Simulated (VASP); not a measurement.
# ZnSnO3 (R-3) in VASP: further runs

Runs on ZnSnO3. Level: PBEsol. Tasks: single point.

Everything below comes from runs of VASP 6.6.1. Logs are shortened: lines on timing, memory, paths and dates and some standing lists are left out, and cuts for length are marked.

**1. Starting point**

Symmetry: R-3, No. 148, trigonal system. Conventional cell: a = 5.379 Å, b = 5.379 Å, c = 14.295 Å, α = 90.00°, β = 90.00°, γ = 120.00°. Around Sn (site symmetry 3) lie 6 O at 2.07 to 2.15 Å. Zn (site symmetry 3) has 6 O at 2.06 to 2.34 Å as nearest neighbours. Around O (site symmetry 1) lie 2 Zn at 2.06 to 2.34 Å and 2 Sn at 2.07 to 2.15 Å.

The cell comes from a database or a generator and needn't be the stable form of this composition.

**2. Single point, PBEsol**

The input, INCAR:

```
SYSTEM = ZnSnO3
PREC = Accurate
ENCUT = 450
EDIFF = 1E-7
ISMEAR = -5
SIGMA = 0.05
LREAL = .False.
LASPH = .True.
NELM = 100
ALGO = Normal
ISIF = 2
LWAVE = .False.
LCHARG = .False.
GGA = PS
NBANDS = 55
ADDGRID = .False.
```

The input, KPOINTS:

```
Automatic mesh
0
Gamma
  5 5 5
  0 0 0
```

The input, POSCAR:

```
ZnSnO3
1.0
    2.6895127875      1.5527909318      4.7649044127
   -2.6895127875      1.5527909318      4.7649044127
    0.0000000000     -3.1055818637      4.7649044127
Sn Zn O
2 2 6
Direct
    0.8500380000      0.8500380000      0.8500380000
    0.1499620000      0.1499620000      0.1499620000
    0.6345380000      0.6345380000      0.6345380000
    0.3654620000      0.3654620000      0.3654620000
    0.2401540000      0.9500130000      0.5542380000
    0.5542380000      0.2401540000      0.9500130000
    0.9500130000      0.5542380000      0.2401540000
    0.4457620000      0.7598460000      0.0499870000
    0.7598460000      0.0499870000      0.4457620000
    0.0499870000      0.4457620000      0.7598460000
```

Potentials or basis: VASP PAW PBE potentials, release 64 (Sn_d, Zn, O).

The run is started by

```bash
$ cat potpaw_PBE.64/Sn_d/POTCAR potpaw_PBE.64/Zn/POTCAR potpaw_PBE.64/O/POTCAR > POTCAR
$ mpirun -np 1 vasp_std > vasp.out
```

OUTCAR:

```text
SYSTEM = ZnSnO3
   PREC = Accurate
   ENCUT = 450
   EDIFF = 1E-7
   ISMEAR = -5
   LREAL = .False.
   LASPH = .True.
   NELM = 100
   ISIF = 2
   GGA = PS

 Found     23 irreducible k-points:

 Following reciprocal coordinates:
            Coordinates               Weight
  0.000000  0.000000  0.000000      1.000000
  0.200000  0.000000  0.000000      6.000000
  0.400000  0.000000  0.000000      6.000000
  0.200000  0.200000  0.000000      6.000000
  0.400000  0.200000  0.000000      6.000000
 -0.400000 -0.000000 -0.200000      6.000000
   k-points           NKPTS =     23   k-points in BZ     NKDIM =     23   number of bands    NBANDS=     55
   number of dos      NEDOS =    301   number of ions     NIONS =     10
   total plane-waves  NPLWV =  64000
   dimension x,y,z NGX =    40 NGY =   40 NGZ =   40
   dimension x,y,z NGXF=    80 NGYF=   80 NGZF=   80
   ions per type =               2   2   6
   NGX,Y,Z   is equivalent  to a cutoff of  11.69, 11.69, 11.69 a.u.
   NGXF,Y,Z  is equivalent  to a cutoff of  23.38, 23.38, 23.38 a.u.
 SYSTEM =  ZnSnO3
   PREC   = accura    normal or accurate (medium, high low for compatibility)
   ISTART =      0    job   : 0-new  1-cont  2-samecut
   ICHARG =      2    charge: 1-file 2-atom 10-const
   ISPIN  =      1    spin polarized calculation?
   LNONCOLLINEAR =      F non collinear calculations
   LSORBIT =      F    spin-orbit coupling
   LASPH  =      T    aspherical Exc in radial PAW
   ENCUT  =  450.0 eV  33.07 Ry    5.75 a.u.   9.84  9.84  9.84*2*pi/ulx,y,z
   NELM   =    100;   NELMIN=  2; NELMDL= -5     # of ELM steps
   EDIFF  = 0.1E-06   stopping-criterion for ELM
   LREAL  =      F    real-space projection
   EDIFFG = 0.1E-05   stopping-criterion for IOM
   NSW    =      0    number of steps for IOM
   IBRION =     -1    ionic relax: 0-MD 1-quasi-New 2-CG
   NFREE  =      0    steps in history (QN), initial steepest desc. (CG)
   ISIF   =      2    stress and relaxation
   ISYM   =      2    0-nonsym 1-usesym 2-fastsym
   POTIM  = 0.5000    time-step for ionic-motion
   TEBEG  =    0.0;   TEEND  =   0.0 temperature during run
   PSTRESS=    0.0 pullay stress
   NELECT =      88.0000    total number of electrons
   NUPDOWN=      -1.0000    fix difference up-down
   EMIN   =  10.00;   EMAX   =-10.00  energy-range for DOS
   EFERMI =   0.00;   METHOD = LEGACY
   ISMEAR =    -5;   SIGMA  =   0.05  broadening in eV -4-tet -1-fermi 0-gaus
   EFERMI_NEDOS =   21; number of points for ismear=-14 and -15
   IALGO  =     38    algorithm
   IMIX   =      4    mixing-type and parameters
     AMIX     =   0.40;   BMIX     =  1.00
     AMIX_MAG =   1.60;   BMIX_MAG =  1.00
  volume/ion in A,a.u.               =      11.94        80.57
  Fermi-wavevector in a.u.,A,eV,Ry     =   1.478785  2.794498 29.753290  2.186805
  Thomas-Fermi vector in A             =   2.593023
   LORBIT       =      0    0 simple, 1 ext, 2 COOP (PROOUT), +10 PAW based schemes
   GGA     = PS    functional components
   LHFCALC =     F    Hartree Fock is set to
   AEXX    =    0.0000 exact exchange contribution
   IVDW    =     0    specifies the selected vdW correction
   LEPSILON=     F    determine dielectric tensor
   LRPA    =     F    only Hartree local field effects (RPA)
 non-spin polarized calculation
 Fermi weights with tetrahedron method with Bloechl corrections
  energy-cutoff  :      450.00
  volume of cell :      119.40
 maximum number of plane-waves:      2615
   NGX = 19   NGY = 19   NGZ = 19

 number of electron      88.0000005 magnetization

 Free energy of the ion-electron system (eV)
  ---------------------------------------------------
  ext. energy  EPLUGINS =         0.00000000
  ---------------------------------------------------
  free energy    TOTEN  =       -58.53800434 eV

  energy without entropy =      -58.53800434  energy(sigma->0) =      -58.53800434

 E-fermi :   3.6660     XC(G=0): -11.4724

 val. band max:        3.6103380858   @ k =  -0.2000   0.2000   0.0000
 cond. band min:       4.8271202195   @ k =   0.0000   0.0000   0.0000
 fundamental gap:      1.2167821337
 Fermi energy:         3.6659648342

 k-point     1 :       0.0000    0.0000    0.0000
  band No.  band energies     occupation
      1     -16.6011      2.00000
      2     -16.6011      2.00000
      3     -16.3605      2.00000
      4     -16.3605      2.00000
      5     -16.0859      2.00000
      6     -16.0111      2.00000
[... 47 lines left out ...]
     54      13.2489      0.00000
     55      14.1173      0.00000

 k-point     2 :       0.2000    0.0000    0.0000
  band No.  band energies     occupation
      1     -16.6591      2.00000
      2     -16.6216      2.00000
      3     -16.3363      2.00000
      4     -16.2942      2.00000
      5     -16.0848      2.00000
      6     -16.0331      2.00000
[... 47 lines left out ...]
     54      13.9291      0.00000
     55      14.0043      0.00000

 k-point     3 :       0.4000    0.0000    0.0000
  band No.  band energies     occupation
      1     -16.7227      2.00000
      2     -16.6472      2.00000
      3     -16.3062      2.00000
      4     -16.2180      2.00000
      5     -16.0848      2.00000
      6     -16.0624      2.00000
[... 47 lines left out ...]
     54      13.7630      0.00000
     55      14.3657      0.00000

 k-point     4 :       0.2000    0.2000    0.0000
  band No.  band energies     occupation
      1     -16.6544      2.00000
      2     -16.6269      2.00000
      3     -16.3349      2.00000
      4     -16.2945      2.00000
      5     -16.0843      2.00000
      6     -16.0344      2.00000
[... 47 lines left out ...]
     54      13.9733      0.00000
     55      14.0112      0.00000

 k-point     5 :       0.4000    0.2000    0.0000
  band No.  band energies     occupation
      1     -16.7311      2.00000
      2     -16.6026      2.00000
      3     -16.3766      2.00000
      4     -16.1845      2.00000
      5     -16.0839      2.00000
      6     -16.0567      2.00000
[... 47 lines left out ...]
     54      13.9661      0.00000
     55      14.3105      0.00000

 k-point     6 :      -0.4000   -0.0000   -0.2000
  band No.  band energies     occupation
      1     -16.7334      2.00000
      2     -16.6019      2.00000
      3     -16.3740      2.00000
      4     -16.1835      2.00000
      5     -16.0840      2.00000
      6     -16.0583      2.00000
[... 47 lines left out ...]
     54      13.8018      0.00000
     55      14.2625      0.00000

 [... further k-points ...]

------------------------ aborting loop because EDIFF is reached ----------------------------------------

  FORCE on cell =-STRESS in cart. coord.  units (eV):
  Direction    XX          YY          ZZ          XY          YZ          ZX
  --------------------------------------------------------------------------------------
  -------------------------------------------------------------------------------------
  Total       -5.7722351     -5.7722351     -5.3078096      0.0000001      0.0000000      0.0000000
  in kB      -77.4573347    -77.4573347    -71.2252330      0.0000018      0.0000000      0.0000000
  external PRESSURE =     -75.3799675 kB  Pullay stress =       0.0000000 kB

 VOLUME and BASIS-vectors are now :
 -----------------------------------------------------------------------------
  energy-cutoff  :      450.00
  volume of cell :      119.40
      direct lattice vectors                 reciprocal lattice vectors
     2.689512788  1.552790932  4.764904413     0.185907277  0.107333617  0.069955933
    -2.689512788  1.552790932  4.764904413    -0.185907277  0.107333617  0.069955933
     0.000000000 -3.105581864  4.764904413     0.000000000 -0.214667233  0.069955933

 POSITION                                       TOTAL-FORCE (eV/Angst)
 -----------------------------------------------------------------------------------
      0.00000     -0.00000     12.15105         0.000000      0.000000     -0.071208
      0.00000     -0.00000      2.14366         0.000000     -0.000000      0.071208
      0.00000     -0.00000      9.07054         0.000000      0.000000     -0.019367
      0.00000     -0.00000      5.22417         0.000000     -0.000000      0.019367
     -1.90917      0.12685      8.31192         0.001479      0.022359     -0.044679
      0.84473     -1.71682      8.31192        -0.020103     -0.009899     -0.044679
      1.06444      1.58997      8.31192         0.018624     -0.012460     -0.044679
     -0.84473      1.71682      5.98279         0.020103      0.009899      0.044679
      1.90917     -0.12685      5.98279        -0.001479     -0.022359      0.044679
     -1.06444     -1.58997      5.98279        -0.018624      0.012460      0.044679
 -----------------------------------------------------------------------------------
    total drift:                               -0.000000      0.000000     -0.000000

  FREE ENERGIE OF THE ION-ELECTRON SYSTEM (eV)
  ---------------------------------------------------
  free  energy   TOTEN  =       -58.5380043386 eV

  energy  without entropy=      -58.5380043386  energy(sigma->0) =      -58.53800434
```

It took 2 min on 1 thread of Intel Xeon Platinum 8488C (Sapphire Rapids), shared host; peak memory 0.29 GiB.

The run converged, but some of its settings lie outside the range that counts as converged, so its numbers aren't taken as properties of the crystal.

Results:

```
Free energy            : -58.5380 eV
Largest force          : 0.071 eV/Å
Band gap on the k mesh : 1.22 eV, indirect (least direct gap 1.27 eV)
```

Caveat: the cutoff is under 1.25 times the usual one of these potentials, so pressure, stress and relaxed cells hold a basis-set (Pulay) error; the PAW data sets were made with another functional, which shifts forces and pressure a little; spin-orbit coupling is left out, which moves the levels of the heavy elements; an odd mesh through Γ misses points on the zone boundary, where band edges often lie.

**3. Single point, PBEsol**

INCAR: that of step 2 with these lines changed.

```diff
@@ -1,6 +1,6 @@
 SYSTEM = ZnSnO3
-PREC = Accurate
-ENCUT = 450
+PREC = Normal
+ENCUT = 550
 EDIFF = 1E-7
-ISMEAR = -5
+ISMEAR = 0
 SIGMA = 0.05
```

KPOINTS is that of step 2.

POSCAR is that of step 2.

Potentials or basis: VASP PAW PBE potentials, release 64 (Sn_d, Zn, O).

The run is started by

```bash
$ cat potpaw_PBE.64/Sn_d/POTCAR potpaw_PBE.64/Zn/POTCAR potpaw_PBE.64/O/POTCAR > POTCAR
$ mpirun -np 1 vasp_std > vasp.out
```

It took 99 s on 1 thread of Intel Xeon Platinum 8488C (Sapphire Rapids), shared host; peak memory 0.28 GiB.

The run converged, but some of its settings lie outside the range that counts as converged, so its numbers aren't taken as properties of the crystal.

What came out:

```yaml
Free_energy: -58.5239 eV
Pressure: -6.3 GPa
Largest_force: 0.070 eV/Å
Band_gap_on_the_k_mesh: 1.22 eV, indirect (least direct gap 1.27 eV)
```

Caveat: the PAW data sets were made with another functional, which shifts forces and pressure a little; spin-orbit coupling is left out, which moves the levels of the heavy elements; an odd mesh through Γ misses points on the zone boundary, where band edges often lie.

**4. Single point, PBEsol**

INCAR: that of step 3 with these lines changed.

```diff
@@ -1,5 +1,5 @@
 SYSTEM = ZnSnO3
-PREC = Normal
+PREC = Accurate
 ENCUT = 550
-EDIFF = 1E-7
+EDIFF = 1E-5
 ISMEAR = 0
```

KPOINTS is that of step 3.

POSCAR is that of step 3.

The run is started by

```bash
$ cat potpaw_PBE.64/Sn_d/POTCAR potpaw_PBE.64/Zn/POTCAR potpaw_PBE.64/O/POTCAR > POTCAR
$ mpirun -np 1 vasp_std > vasp.out
```

Run time: 2.5 min. Hardware: 1 thread of Intel Xeon Platinum 8488C (Sapphire Rapids), shared host; peak memory 0.39 GiB.

The run converged, but some of its settings lie outside the range that counts as converged, so its numbers aren't taken as properties of the crystal.

Results:

- Free energy: -58.5237 eV
- Pressure: -6.3 GPa
- Largest force: 0.072 eV/Å
- Band gap on the k mesh: 1.22 eV, indirect (least direct gap 1.27 eV)

Caveat: the PAW data sets were made with another functional, which shifts forces and pressure a little; spin-orbit coupling is left out, which moves the levels of the heavy elements; an odd mesh through Γ misses points on the zone boundary, where band edges often lie.
